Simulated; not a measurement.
**InP (F-43m), generalised stacking fault**

Computed with an electronic-structure code, DFT r2SCAN, scalar-relativistic, plane waves, PAW. Cutoff 500 eV, Γ-centred 7×7×3 k-points, Gaussian smearing of 0.05 eV. No spin polarisation. Energies are free energies at this smearing, counted from the undisturbed cell; pressure is positive in compression.

Reference structure (relaxed at this level):

```
In P
1.0
     2.95357   -2.95357    0.00000
     2.95357    0.00000   -2.95357
     5.90714    5.90714    5.90714
In P
3 3
Cartesian
  4.6767 4.6767 4.6767
  4.6767 1.7231 1.7231
  4.6767 -1.2305 -1.2305
  9.1070 3.1999 3.1999
  3.1999 3.1999 3.1999
  3.1999 0.2463 0.2463
```

The cut lies on the cell's a–b face, a (1 -1 1) plane (indices in the standard cell, whose axes needn't be the Cartesian ones shown) of area 15.11 Å², between layers 2.56 Å apart. Vector c is tilted by f times 1·a + 1·b (length 7.235 Å) with the atoms' Cartesian places fixed: one unrelaxed fault a cell.

```csv
f,γ (mJ/m²),"shear traction, the slope of γ along the slip (GPa)",gap on the mesh (eV)
0.0000,0,0.0,1.03
0.0833,138,4.9,0.76
0.1667,598,10.0,0.41
0.2500,1220,9.2,0.19
0.3333,1521,0.0,0.11
0.4167,1327,-4.8,0.16
0.5000,1085,-2.6,0.26
0.5833,1032,0.6,0.35
0.6667,1082,0.0,0.22
0.7500,920,-5.6,0.43
0.8333,489,-7.5,0.61
0.9167,122,-4.1,0.84
```

Cost: 12 runs of about 8.6 core-minutes in all, on Intel Xeon Platinum 8175M (Skylake/Cascade Lake) (shared hosts).